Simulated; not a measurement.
MgH2: what changed settings do

The reference input for the program (plane-wave DFT with PAW):

```yaml
crystal:
  lattice:
    - [0.0, 2.3810671667, 2.3810671667]
    - [2.3810671667, 0.0, 2.3810671667]
    - [2.3810671667, 2.3810671667, 0.0]
  atoms:
    - { symbol: Mg, position: [0.0, 0.0, 0.0] }
    - { symbol: H, position: [0.75, 0.75, 0.75] }
    - { symbol: H, position: [0.25, 0.25, 0.25] }
basis:
  ecutwfc: 420
kpoints:
  mp_grid: { grid: [8, 8, 8] }
hamiltonian:
  xc: pbe
scf:
  occupations: { method: gaussian, width: 0.1 }
output:
  forces: true
  stress: true
  eigenvalues: true
```

Command:

```bash
dft run input.yaml --threads 1 --pin off --max-ram 1331MiB --backend cpu --events-out ev --progress --plain --runs-dir out
```

The run converges in 6 SCF iterations on 29 irreducible k-points: pressure -0.26 GPa, no gap.

The inputs are trials, many of them unsound on purpose. Their numbers show the effect of the settings and aren't properties of the material. Each trial's input is given as a difference from the reference's; energies are extrapolated to zero smearing where there is one, and pressure is positive in compression. Charged cells sit in a uniform background, and their pressures hang on that convention.

Trial 1:

```diff
 kpoints:
-  mp_grid: { grid: [8, 8, 8] }
+  mp_grid: { grid: [6, 6, 6], shift: [0.5, 0.5, 0] }
```

The run converges in 6 SCF iterations on 28 irreducible k-points: energy 1.96 meV per atom below the reference, pressure -0.31 GPa, no gap. It warns that the mesh lowers the symmetry.

Trial 2:

```diff
 basis:
-  ecutwfc: 420
+  ecutwfc: 0
 scf:
+  max_iter: 56
```

The program refuses the input:

```text
Error: invalid value for `basis.ecutwfc`: must be finite and > 0; got 0 eV
```

Trial 3 (volume scaled):

```diff
 crystal:
   lattice:
-    - [0.0, 2.3810671667, 2.3810671667]
-    - [2.3810671667, 0.0, 2.3810671667]
-    - [2.3810671667, 2.3810671667, 0.0]
+    - [0.0, 2.5580687257, 2.5580687257]
+    - [2.5580687257, 0.0, 2.5580687257]
+    - [2.5580687257, 2.5580687257, 0.0]
   atoms:
-    - { symbol: Mg, position: [0.0, 0.0, 0.0] }
+    - { symbol: Mg, position: [0.0, 0.0, 0.0], spin: 0.5 }
 kpoints:
-  mp_grid: { grid: [8, 8, 8] }
+  mp_grid: { grid: [2, 2, 2] }
 hamiltonian:
+  dispersion: d3bj
 scf:
+  lower_state_search: "off"
+  max_iter: 30
+  convergence: { dr2_threshold: "1e-6 eV" }
 output:
+  populations: true
+magnetization:
+  spin_polarized: true
```

The run converges in 12 SCF iterations on 3 irreducible k-points: pressure -11.79 GPa, no gap, cell moment 0.25 μB. It warns that the SCF threshold is loose for the forces; that the SCF threshold is loose for the stress.

Trial 4 (volume scaled):

```diff
 crystal:
   lattice:
-    - [0.0, 2.3810671667, 2.3810671667]
-    - [2.3810671667, 0.0, 2.3810671667]
-    - [2.3810671667, 2.3810671667, 0.0]
+    - [0.0, 2.2572769389, 2.2572769389]
+    - [2.2572769389, 0.0, 2.2572769389]
+    - [2.2572769389, 2.2572769389, 0.0]
 basis:
-  ecutwfc: 420
+  ecutwfc: 410
 kpoints:
-  mp_grid: { grid: [8, 8, 8] }
+  mp_grid: { kspacing: 0.39 }
 scf:
+  n_extra_bands: 8
+relax:
+  adjacent_minimum: "off"
+  f_tol: 0.004
+  max_steps: 30
```

The relaxation ends after 1 step and 6 SCF iterations, 0.00 meV per atom in free energy under its start, at 7.67 Å³/atom: energy 43.6 meV per atom above the reference, pressure 12.03 GPa, no gap. It warns that the cutoff lies under the recommended one, 420 eV for these potentials; that the SCF threshold is loose for the stress.

Trial 5 (volume scaled):

```diff
 crystal:
   lattice:
-    - [0.0, 2.3810671667, 2.3810671667]
-    - [2.3810671667, 0.0, 2.3810671667]
-    - [2.3810671667, 2.3810671667, 0.0]
+    - [0.0, 2.4201079936, 2.4201079936]
+    - [2.4201079936, 0.0, 2.4201079936]
+    - [2.4201079936, 2.4201079936, 0.0]
+total_charge: -1
 basis:
-  ecutwfc: 420
+  ecutwfc: "16 Ry"
+  ecutrho_ratio: 6
 hamiltonian:
-  xc: pbe
+  xc: lda
 scf:
-  occupations: { method: gaussian, width: 0.1 }
+  occupations: { method: methfessel_paxton, width: 0.22 }
+  lower_state_search: standard
```

The run converges in 7 SCF iterations on 29 irreducible k-points: pressure -15.50 GPa (with the neutralising background of the charged cell) (unreliable at so low a cutoff), no gap. It warns that the cutoff lies under the recommended one, 420 eV for these potentials.

Trial 6:

```diff
 basis:
-  ecutwfc: 420
+  ecutwfc: "20 Ha"
 scf:
+  mixing: { ndim: 6 }
+  initial_density: { chi_scale: 0, normalization: atom }
+  max_iter: 52
```

The run converges in 7 SCF iterations on 29 irreducible k-points: energy 1.24 meV per atom below the reference, pressure -0.26 GPa, no gap.

Wall-clock times with 3 atoms in the input, where recorded: PBE single point (3 runs), 1.6 to 1.9 s each; LDA single point, 1.7 s; PBE+D3(BJ) single point, 1.8 s; PBE relaxation, 1.9 s. They ran on one thread (processor not recorded). This isn't a like-for-like benchmark. The program was a development build.
